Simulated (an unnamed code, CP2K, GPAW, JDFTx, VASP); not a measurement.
## SiRu: 5 runs at one level of theory

```
Ru Si
1.0
     2.91612    0.00000    0.00000
     0.00000    2.91612    0.00000
     0.00000    0.00000    2.91612
Ru Si
1 1
Cartesian
  0.0000 0.0000 0.0000
  1.4581 1.4581 1.4581
```

The cell comes from a database or a generator and needn't be the stable form of this composition.

Alike in all runs: task single point; functional LDA; k mesh 9 × 9 × 9; occupations gaussian, width 0.05 eV; no spin polarisation; no spin-orbit coupling. LDA stands for any of its common fits. Pressure is positive in compression and, in plane waves, holds the error of the finite cutoff.

```
                                                         program and potentials  plane-wave cutoff (eV)                                                  notes  pressure (GPa)
                    JDFTx, PseudoDojo-SR-LDA-0.4.1-standard with smoothed tails                    1197                10 valence electrons an atom on average           -6.16
                                unnamed, all-electron LAPW, scalar-relativistic                       -                                                      -           -6.14
                                          VASP, LDA PAW files Ru_pv, Si, 520 eV                     520                 9 valence electrons an atom on average           -5.47
CP2K, GTH_POTENTIALS Ru GTH-PADE-q16, Si GTH-PADE-q4; TZVP-MOLOPT-PBE-GTH basis                       -  atomic basis; 10 valence electrons an atom on average           -5.58
     GPAW, the program's PAW data sets (release 1.2.1) made for this functional                     600                10 valence electrons an atom on average           -5.28
```

The pressure spans -6.16 (JDFTx, PseudoDojo-SR-LDA-0.4.1-standard with smoothed tails) to -5.28 GPa (GPAW, the program's PAW data sets (release 1.2.1) made for this functional), with all-electron results at -6.14. Rows in atomic bases carry the error of their basis and grid, which can be large.

Differences between rows come from potentials, basis sets and numerical settings, since the functional is the same but for its coding. Runs on potential files found faulty are left out.

Time and hardware:

|  | JDFTx | unnamed code | VASP | CP2K | GPAW |
| --- | --- | --- | --- | --- | --- |
| wall time | - | 2.9 s | - | - | - |
| run on | 1 thread | 1 thread | 1 core | 1 thread | 1 thread |
| processor | Intel Xeon Platinum 8375C (Ice Lake) | AMD EPYC 9R45 (Zen 5) | Intel Xeon Platinum 8559C (Emerald Rapids) | AMD EPYC 7R43 (Zen 3) | Arm Neoverse V1 |
| launch command | `jdftx -c 1 -i SiRu.in -o SiRu.out` | `dft run input.yaml --threads 1 --pin off --max-ram 3072MiB --backend cpu --events-out ev --progress --plain --runs-dir out` | `mpirun -np 1 vasp_std > vasp.out` | `OMP_NUM_THREADS=1 cp2k.psmp -i siru_scf.inp -o siru_scf.out` | `OMP_NUM_THREADS=1 python run.py` |

Each time is that of a single run on a host shared with other jobs, which can slow it. A run may also have computed things that aren't shown. The unnamed code was a development build. These times show the scale of the cost.
